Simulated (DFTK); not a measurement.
# PbO (Litharge) (P4/nmm) in DFTK: notebook

Aim: see how the results for PbO (Litharge) move with the level of theory and the settings. Levels: LDA, PBE, PBEsol. Tasks: band structure.

Everything below comes from runs of DFTK 0.8.2. Logs are shortened: lines on timing, memory, paths and dates and some standing lists are left out, and cuts for length are marked.

## Step 1: The crystal as given

Symmetry: P4/nmm, No. 129, tetragonal system. Conventional cell: a = 3.990 Å, b = 3.990 Å, c = 5.010 Å, α = 90.00°, β = 90.00°, γ = 90.00°. Pb (site symmetry 4mm) is surrounded by 4 O at 2.33 Å. O (site symmetry -4m2) is surrounded by 4 Pb at 2.33 Å.

## Step 2: Band structure, LDA

The input, run.jl:

```julia
using DFTK
using PseudoPotentialData
using Unitful, UnitfulAtomic
using LinearAlgebra, Printf
include("save.jl")
disable_threading()

# lattice vectors are the columns
lattice = austrip(1u"Å") * [          3.99            0.0            0.0;
                      0.0           3.99            0.0;
                      0.0            0.0           5.01]
symbols   = [:Pb, :Pb, :O, :O]
positions = [[0.5, 0.0, 0.76],
             [0.0, 0.5, 0.24],
             [0.5, 0.5, 0.0],
             [0.0, 0.0, 0.0]]
pseudopotentials = Dict(:O => "O.upf", :Pb => "Pb.upf")
elements = Dict(s => ElementPsp(s, pseudopotentials; rcut=10.0) for s in unique(symbols))
atoms    = [elements[s] for s in symbols]

build_model(lattice, positions; symmetries=true) =
    model_DFT(lattice, atoms, positions;
              functionals=LDA(),
              temperature=austrip(0.05u"eV"),
              smearing=Smearing.FermiDirac(),
              symmetries)
Ecut  = 45.0  # hartree
kgrid = [5, 5, 4]
tol   = 1e-6
to_GPa = ustrip(uconvert(u"GPa", 1u"hartree/bohr^3"))

model = build_model(lattice, positions)
basis = PlaneWaveBasis(model; Ecut, kgrid)
display(basis)
scfres = self_consistent_field(basis;
                               tol,
                               nbandsalg=AdaptiveBands(model; n_bands_converge=25))
display(scfres.energies)
@printf "Fermi level: %.6f eV\n" ustrip(auconvert(u"eV", something(scfres.εF, NaN)))
forces = compute_forces_cart(scfres)
println("Forces (eV/Å)")
for (s, f) in zip(symbols, forces)
    @printf "%-3s %12.6f %12.6f %12.6f\n" s ustrip.(auconvert.(u"eV/Å", f))...
end
stress = compute_stresses_cart(scfres)
println("Stress (GPa)")
display(round.(stress * to_GPa; digits=4))
println("Levels at the first k-point (eV): ", round.(ustrip.(auconvert.(u"eV", scfres.eigenvalues[1][1:scfres.n_bands_converge])); digits=4))
save_scf!(scfres; forces, stress)

points = Dict("G" => [0.0, 0.0, 0.0], "A" => [0.5, 0.5, 0.5], "M" => [0.5, 0.5, 0.0], "R" => [0.0, 0.5, 0.5], "X" => [0.0, 0.5, 0.0], "Z" => [0.0, 0.0, 0.5])
segments = [("G", "X", 5), ("X", "M", 5), ("M", "G", 7), ("G", "Z", 4), ("Z", "R", 5), ("R", "A", 5), ("A", "Z", 7), ("X", "R", 4), ("M", "A", 4)]
kcoords = vcat([[points[a] + t * (points[b] - points[a]) for t in range(0, 1, n)] for (a, b, n) in segments]...)
bands = compute_bands(scfres, ExplicitKpoints(kcoords); n_bands=27, tol=1e-5)
for (k, ε) in zip(bands.basis.kpoints, bands.eigenvalues)
    @printf "%d %8.4f %8.4f %8.4f " k.spin k.coordinate...
    println(join([@sprintf("%9.4f", e) for e in ustrip.(auconvert.(u"eV", ε .- scfres.εF))]))
end
results["band_energies"] = rows(bands.eigenvalues); results["band_kpoints"] = rows(kcoords)
```

Potentials or basis: SG15 1.2 (PBE).

Command:

```sh
julia --threads=1 run.jl  # save.jl only writes the numbers to a file and isn't shown; printed stress counts tension as positive; times include loading and compiling
```

The log of the run:

```text
PlaneWaveBasis discretization:

    Ecut                 : 45.0 Ha
    fft_size             : (48, 48, 60), 138240 total points
    kgrid                : MonkhorstPack([5, 5, 4])
    num.   red. kpoints  : 100
    num. irred. kpoints  : 18

    Discretized Model(lda_x+lda_c_pw, 3D):
        lattice (in Bohr)    : [7.54001   , 0         , 0         ]
                               [0         , 7.54001   , 0         ]
                               [0         , 0         , 9.46753   ]
        unit cell volume     : 538.25 Bohr³

        atoms                : O₂Pb₂
        atom potentials      : ElementPsp(:Pb, "Pb.upf")
                               ElementPsp(:Pb, "Pb.upf")
                               ElementPsp(:O, "O.upf")
                               ElementPsp(:O, "O.upf")

        num. electrons       : 40
        spin polarization    : none
        temperature          : 0.0018375 Ha
        smearing             : DFTK.Smearing.FermiDirac()

        terms                : Kinetic()
                               AtomicLocal()
                               AtomicNonlocal()
                               Ewald(nothing)
                               PspCorrection()
                               Hartree()
                               Xc(lda_x, lda_c_pw)
                               Entropy()
n     Energy            log10(ΔE)   log10(Δρ)   Diag   Δtime
---   ---------------   ---------   ---------   ----   ------
  1   -144.2375920349                   -0.44    4.7    10.5s
  2   -144.5103787127       -0.56       -1.04    2.9    6.24s
  3   -144.5155239069       -2.29       -1.36    2.4    7.09s
  4   -144.5162973760       -3.11       -1.92    1.1    4.52s
  5   -144.5163449425       -4.32       -2.35    1.9    5.00s
  6   -144.5163506331       -5.24       -3.01    1.5    5.68s
  7   -144.5163509618       -6.48       -3.32    2.5    5.28s
  8   -144.5163510692       -6.97       -4.16    1.6    4.92s
  9   -144.5163510750       -8.24       -4.31    2.6    6.91s
 10   -144.5163510766       -8.79       -5.04    1.1    4.37s
 11   -144.5163510768       -9.76       -5.35    2.3    6.10s
 12   -144.5163510768      -10.95       -5.66    1.3    4.49s
 13   -144.5163510768      -11.28       -6.62    1.9    5.73s
Energy breakdown (in Ha):
    Kinetic             77.3925465
    AtomicLocal         -92.1809641
    AtomicNonlocal      -42.1292639
    Ewald               -113.5690016
    PspCorrection       11.8103317
    Hartree             34.7998427
    Xc                  -20.6398425
    Entropy             -0.0000000

    total               -144.516351076779
Fermi level: 1.921876 eV
Forces (eV/Å)
Pb     -0.000000     0.000000     0.483968
Pb     -0.000000     0.000000    -0.483968
O      -0.000000     0.000000     0.000000
O      -0.000000    -0.000000    -0.000000
Stress (GPa)
3×3 StaticArraysCore.SMatrix{3, 3, Float64, 9} with indices SOneTo(3)×SOneTo(3):
 3.0966   0.0     0.0
 0.0      3.0966  0.0
 0.0     -0.0     3.0356
Levels at the first k-point (eV): [-17.1531, -16.4984, -14.5093, -14.5093, -14.4415, -14.4205, -14.3304, -14.2714, -14.2674, -14.2674, -14.226, -13.0229, -6.0191, -5.5711, -3.0847, -3.0847, -0.5053, -0.4339, -0.4339, 1.1797, 3.4174, 6.5843, 6.6238, 6.6238, 7.6157]
1   0.0000   0.0000   0.0000  -19.0750 -18.4203 -16.4311 -16.4311 -16.3634 -16.3424 -16.2523 -16.1932 -16.1893 -16.1893 -16.1479 -14.9448  -7.9410  -7.4930  -5.0066  -5.0066  -2.4271  -2.3558  -2.3558  -0.7422   1.4955   4.6625   4.7019   4.7019   5.6938   5.6938   6.5880
1   0.0000   0.1250   0.0000  -19.0379 -18.4358 -16.4229 -16.4218 -16.3510 -16.3332 -16.2576 -16.2038 -16.1934 -16.1554 -16.1456 -14.9795  -8.0113  -7.4827  -4.9549  -4.9108  -2.7807  -2.4641  -2.4014  -0.7322   1.9396   3.6321   4.7837   5.0745   5.1835   5.7664   6.8026
1   0.0000   0.2500   0.0000  -18.9392 -18.4841 -16.3997 -16.3959 -16.3151 -16.3107 -16.2726 -16.2063 -16.2033 -16.1742 -16.0398 -15.0962  -8.1403  -7.5215  -4.7675  -4.6369  -3.2450  -2.7685  -2.6688  -0.9451   2.6819   2.7040   4.6254   5.0207   5.5453   5.9213   7.0591
1   0.0000   0.3750   0.0000  -18.8093 -18.5666 -16.3663 -16.3615 -16.3066 -16.2968 -16.2645 -16.2116 -16.2045 -16.1955 -15.8497 -15.3078  -8.1636  -7.7173  -4.4193  -4.2223  -3.5236  -3.2135  -2.8540  -1.6258   2.4125   2.8109   5.0231   5.3767   5.9246   5.9693   7.4812
1   0.0000   0.5000   0.0000  -18.6786 -18.6786 -16.3296 -16.3296 -16.3284 -16.3284 -16.2212 -16.2212 -16.2098 -16.2098 -15.5837 -15.5837  -7.9952  -7.9952  -3.9544  -3.9544  -3.7243  -3.7243  -2.4249  -2.4249   2.5564   2.5564   5.7345   5.7345   5.7535   5.7535   8.2259
1   0.0000   0.5000   0.0000  -18.6786 -18.6786 -16.3296 -16.3296 -16.3284 -16.3284 -16.2212 -16.2212 -16.2098 -16.2098 -15.5837 -15.5837  -7.9952  -7.9952  -3.9544  -3.9544  -3.7243  -3.7243  -2.4249  -2.4249   2.5564   2.5564   5.7345   5.7345   5.7535   5.7535   8.2259
[... 38 lines left out ...]
1   0.5000   0.5000   0.3333  -18.6443 -18.6443 -16.2980 -16.2980 -16.2355 -16.2355 -16.2223 -16.2223 -16.1961 -16.1961 -15.4072 -15.4072  -8.9391  -8.9391  -4.5591  -4.5591  -2.8710  -2.8710  -1.7361  -1.7361   1.6705   1.6705   4.8000   4.8000   4.8940   4.8940   9.2741
1   0.5000   0.5000   0.5000  -18.6445 -18.6445 -16.2827 -16.2827 -16.2579 -16.2579 -16.2223 -16.2223 -16.2084 -16.2084 -15.3767 -15.3767  -8.9174  -8.9174  -4.6686  -4.6686  -3.0141  -3.0141  -1.7368  -1.7368   2.5949   2.5949   3.8291   3.8291   4.9051   4.9051  10.1612
```

Run time: 3.4 min. Hardware: 1 thread of Intel Xeon 6975P-C (Granite Rapids), shared host; peak memory 2.8 GiB.

What came out:

```
Free energy             : -3932.4902 eV
Pressure                : -3.1 GPa
Largest force           : 0.484 eV/Å
Band gap along the path : 0.99 eV, indirect (least direct gap 1.99 eV)
```

Forces in eV/Å, atoms in the order of the input:
```
Pb   0.000  0.000  0.484
Pb   0.000  0.000 -0.484
O    0.000  0.000  0.000
O    0.000  0.000  0.000
```

Levels at the corners of the path, in eV from the valence-band top:
```
point  band 18  band 19  band 20  band 21  band 22  band 23
    Γ    -1.63    -1.63    -0.01     2.22     5.39     5.43
    X    -3.00    -1.70    -1.70     3.29     3.29     6.46
    M    -1.67    -1.01    -1.01     0.99     0.99     5.09
    Γ    -1.63    -1.63    -0.01     2.22     5.39     5.43
    Z    -1.66    -1.66    -0.98     1.84     3.77     3.77
    R    -2.96    -0.99    -0.99     2.97     2.97     6.10
    A    -2.29    -1.01    -1.01     3.32     3.32     4.56
    Z    -1.66    -1.66    -0.98     1.84     3.77     3.77
    X    -3.00    -1.70    -1.70     3.29     3.29     6.46
    R    -2.96    -0.99    -0.99     2.97     2.97     6.10
    M    -1.67    -1.01    -1.01     0.99     0.99     5.09
    A    -2.29    -1.01    -1.01     3.32     3.32     4.56
```

Caveat: the potentials were made for another functional, which shifts forces and pressure; spin-orbit coupling is left out, which moves the levels of the heavy elements.

## Step 3: Band structure, PBE

run.jl: that of step 2 with these lines changed.

```diff
@@ -22,3 +22,3 @@
     model_DFT(lattice, atoms, positions;
-              functionals=LDA(),
+              functionals=PBE(),
               temperature=austrip(0.05u"eV"),
```

Potentials or basis: SG15 1.2 (PBE).

Command:

```sh
julia --threads=1 run.jl  # save.jl only writes the numbers to a file and isn't shown; printed stress counts tension as positive; times include loading and compiling
```

Wall time 3.4 min (1 thread of Intel Xeon 6975P-C (Granite Rapids), shared host); peak memory 2.8 GiB.

It converged, with:

| Item | Value |
| --- | --- |
| Free energy | -3941.7233 eV |
| Pressure | 3.3 GPa |
| Largest force | 0.022 eV/Å |
| Band gap along the path | 1.13 eV, indirect (least direct gap 2.09 eV) |

Forces in eV/Å, atoms in the order of the input:
```
Pb   0.000  0.000 -0.022
Pb   0.000  0.000  0.022
O    0.000  0.000  0.000
O    0.000  0.000  0.000
```

Stress tensor (GPa, compression positive):
```
3.75 0.00 0.00
0.00 3.75 0.00
0.00 0.00 2.29
```

Levels at the corners of the path, in eV from the valence-band top:
| point | band 17 | band 18 | band 19 | band 20 | band 21 | band 22 | band 23 | band 24 |
| --- | --- | --- | --- | --- | --- | --- | --- | --- |
| Γ | -1.65 | -1.56 | -1.56 | -0.01 | 2.39 | 5.51 | 5.51 | 5.63 |
| X | -2.89 | -2.89 | -1.64 | -1.64 | 3.36 | 3.36 | 6.59 | 6.59 |
| M | -1.65 | -1.65 | -0.96 | -0.96 | 1.13 | 1.13 | 5.22 | 5.22 |
| Γ | -1.65 | -1.56 | -1.56 | -0.01 | 2.39 | 5.51 | 5.51 | 5.63 |
| Z | -1.69 | -1.59 | -1.59 | -0.94 | 2.02 | 3.92 | 3.92 | 4.24 |
| R | -2.85 | -2.85 | -0.97 | -0.97 | 3.06 | 3.06 | 6.22 | 6.22 |
| A | -2.24 | -2.24 | -0.96 | -0.96 | 3.39 | 3.39 | 4.77 | 4.77 |
| Z | -1.69 | -1.59 | -1.59 | -0.94 | 2.02 | 3.92 | 3.92 | 4.24 |
| X | -2.89 | -2.89 | -1.64 | -1.64 | 3.36 | 3.36 | 6.59 | 6.59 |
| R | -2.85 | -2.85 | -0.97 | -0.97 | 3.06 | 3.06 | 6.22 | 6.22 |
| M | -1.65 | -1.65 | -0.96 | -0.96 | 1.13 | 1.13 | 5.22 | 5.22 |
| A | -2.24 | -2.24 | -0.96 | -0.96 | 3.39 | 3.39 | 4.77 | 4.77 |

Caveat: spin-orbit coupling is left out, which moves the levels of the heavy elements.

## Step 4: Band structure, PBEsol

run.jl: that of step 3 with these lines changed.

```diff
@@ -22,3 +22,3 @@
     model_DFT(lattice, atoms, positions;
-              functionals=PBE(),
+              functionals=PBEsol(),
               temperature=austrip(0.05u"eV"),
```

Command:

```sh
julia --threads=1 run.jl  # save.jl only writes the numbers to a file and isn't shown; printed stress counts tension as positive; times include loading and compiling
```

Wall time 3.8 min (1 thread of Intel Xeon 6975P-C (Granite Rapids), shared host); peak memory 2.8 GiB.

Results (log left out):

| Quantity | Value |
| --- | --- |
| Free energy | -3934.2896 eV |
| Pressure | -0.5 GPa |
| Largest force | 0.264 eV/Å |
| Band gap along the path | 1.03 eV, indirect (least direct gap 2.02 eV) |

Forces on the atoms (eV/Å):
```
Pb   0.000  0.000  0.264
Pb   0.000  0.000 -0.264
O    0.000  0.000  0.000
O    0.000  0.000  0.000
```

Stress tensor (GPa, compression positive):
```
-0.33  0.00  0.00
 0.00 -0.33  0.00
 0.00  0.00 -0.90
```

Levels at the corners of the path, in eV from the valence-band top:
```csv
point,band 16,band 17,band 18,band 19,band 20,band 21,band 22,band 23,band 24,band 25
Γ,-4.23,-1.69,-1.60,-1.60,-0.01,2.29,5.47,5.47,5.50,6.52
X,-3.19,-2.96,-2.96,-1.68,-1.68,3.30,3.30,6.54,6.54,6.54
M,-3.40,-1.65,-1.65,-0.99,-0.99,1.03,1.03,5.11,5.11,7.79
Γ,-4.23,-1.69,-1.60,-1.60,-0.01,2.29,5.47,5.47,5.50,6.52
Z,-4.06,-1.73,-1.63,-1.63,-0.97,1.90,3.84,3.84,4.14,8.60
R,-3.68,-2.92,-2.92,-0.98,-0.98,2.99,2.99,6.16,6.16,7.30
A,-3.89,-2.27,-2.27,-0.99,-0.99,3.33,3.33,4.65,4.65,5.65
Z,-4.06,-1.73,-1.63,-1.63,-0.97,1.90,3.84,3.84,4.14,8.60
X,-3.19,-2.96,-2.96,-1.68,-1.68,3.30,3.30,6.54,6.54,6.54
R,-3.68,-2.92,-2.92,-0.98,-0.98,2.99,2.99,6.16,6.16,7.30
M,-3.40,-1.65,-1.65,-0.99,-0.99,1.03,1.03,5.11,5.11,7.79
A,-3.89,-2.27,-2.27,-0.99,-0.99,3.33,3.33,4.65,4.65,5.65
```

Caveat: the potentials were made for another functional, which shifts forces and pressure; spin-orbit coupling is left out, which moves the levels of the heavy elements.

## Step 5: Overview

```tsv
level	pressure (GPa)	largest force (eV/Å)
LDA	-3.1	0.48
PBE	3.3	0.02
PBEsol	-0.5	0.26
```

Alike in all rows: task band structure; potentials or basis SG15 1.2 (PBE); no spin polarisation; cell as given; k mesh 5 × 5 × 4; cutoff (eV) 1225; smearing fermi-dirac 0.05 eV.

The pressure there spans -3.1 GPa (LDA) to 3.3 GPa (PBE); a positive pressure means that this level wants a larger cell, a negative one a smaller.

Caveats: spin-orbit coupling is left out, which moves the levels of the heavy elements; the potentials were made for another functional, which shifts forces and pressure (some runs).

Absolute energies hang on the potentials; compare differences alone.
